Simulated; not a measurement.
Starting structure of a cell relaxation (symmetry kept):

```cif
data_structure
_symmetry_space_group_name_H-M 'I4/mcm'
_symmetry_Int_Tables_number 140
_cell_length_a 8.4476
_cell_length_b 8.4476
_cell_length_c 7.1883
_cell_angle_alpha 90.000
_cell_angle_beta 90.000
_cell_angle_gamma 90.000
_cell_volume 512.98
loop_
_atom_site_label
_atom_site_type_symbol
_atom_site_symmetry_multiplicity
_atom_site_Wyckoff_symbol
_atom_site_fract_x
_atom_site_fract_y
_atom_site_fract_z
_atom_site_occupancy
Tl1 Tl 4 a 0.00000 0.00000 0.25000 1
In1 In 4 b 0.00000 0.50000 0.25000 1
Te1 Te 8 h 0.18443 0.68443 0.00000 1
```

Theory: DFT PBE+D3(BJ), scalar-relativistic, plane waves, PAW.

Settings: cutoff 420 eV, Γ-centred mesh 8×8×8 on the computed 8-atom cell, Gaussian smearing of 0.02 eV; no spin polarisation.

Q: What does it relax to?

A: The volume stays the same within 0.01 Å³/atom to 32.06 Å³/atom, and the energy changes by under 0.1 meV/atom. Final structure:
```cif
data_structure
_symmetry_space_group_name_H-M 'P 1'
_symmetry_Int_Tables_number 1
_cell_length_a 6.9713
_cell_length_b 6.9713
_cell_length_c 6.9713
_cell_angle_alpha 105.415
_cell_angle_beta 105.415
_cell_angle_gamma 117.930
_cell_volume 256.49
loop_
_atom_site_label
_atom_site_type_symbol
_atom_site_fract_x
_atom_site_fract_y
_atom_site_fract_z
_atom_site_occupancy
Tl1 Tl 0.25000 0.25000 0.00000 1
Tl2 Tl 0.75000 0.75000 0.00000 1
In1 In 0.75000 0.25000 0.50000 1
In2 In 0.25000 0.75000 0.50000 1
Te1 Te 0.68443 0.18443 0.86885 1
Te2 Te 0.18443 0.31557 0.50000 1
Te3 Te 0.31557 0.81557 0.13115 1
Te4 Te 0.81557 0.68443 0.50000 1
```

Spin–orbit coupling is left out, which can shift energies with elements as heavy as these. An atom lies near a switch of its D3 coefficient C6 between reference coordination numbers, so the dispersion energy changes steeply there and can make or shift the minimum.

Cost: 1 run of about 1.8 core-minutes, on Arm Neoverse V2 (shared hosts).